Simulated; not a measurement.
**CuPd under changes of volume**

One of the cells (13.961 Å³/atom); the others are scaled copies at fixed shape and fractional positions:

```
Pd Cu
1.0
     1.51733   -2.19697    0.00000
     1.51733    2.19697    0.00000
     0.00000    0.00000    4.18800
Pd Cu
1 1
Direct
  0.50000 0.50000 0.50000
  0.00000 0.00000 0.00000
```

The cell comes from a database or a generator and needn't be the stable form of this composition.

```yaml
Program: an electronic-structure code
Functional: LDA
Potentials_or_basis: all-electron LAPW, scalar-relativistic
Cutoff: 297 eV (chosen from the basis error)
Basis_error_allowed: 0.001 eV/atom
k_mesh: 11 × 11 × 7
Occupations: fermi-dirac, width 0.05 eV
Spin: no spin polarisation
```

```csv
volume (Å³/atom),energy over the lowest point (meV/atom),pressure (GPa)
13.123,0.00,-4.6
13.402,11.17,-8.1
13.682,28.07,-11.2
13.961,49.95,-13.8
14.240,76.18,-16.2
14.519,106.19,-18.2
14.798,?,?
```

Task: What does the run at 14.798 Å³/atom give?

Result: Energy over the lowest point 139.45 meV/atom; pressure -19.9 GPa.

Worked out: A Birch-Murnaghan fit of order 3 (a polynomial in V^(-2/3)) to the other rows has its minimum at 12.80 Å³/atom, just outside them, with B0 = V·E''(V) = 200 GPa and B' = 5.1 at fixed shape and positions, which overstates the stiffness. It gives 139.52 meV/atom at 14.798 Å³/atom, against the run's 139.45, and -dE/dV = -20.0 GPa, against -19.9.

Energies are extrapolated to zero smearing.

Run times: 7 timed runs behind this (LDA single point; inputs of 2 atoms) took 33 to 35 s of wall time each (median 35 s), on one thread of Intel Xeon Platinum 8375C (Ice Lake). Launch command: `dft run input.yaml --threads 1 --pin off --max-ram 3072MiB --backend cpu --events-out ev --progress --plain --runs-dir out`. The hosts were shared with other jobs. The program was a development build.
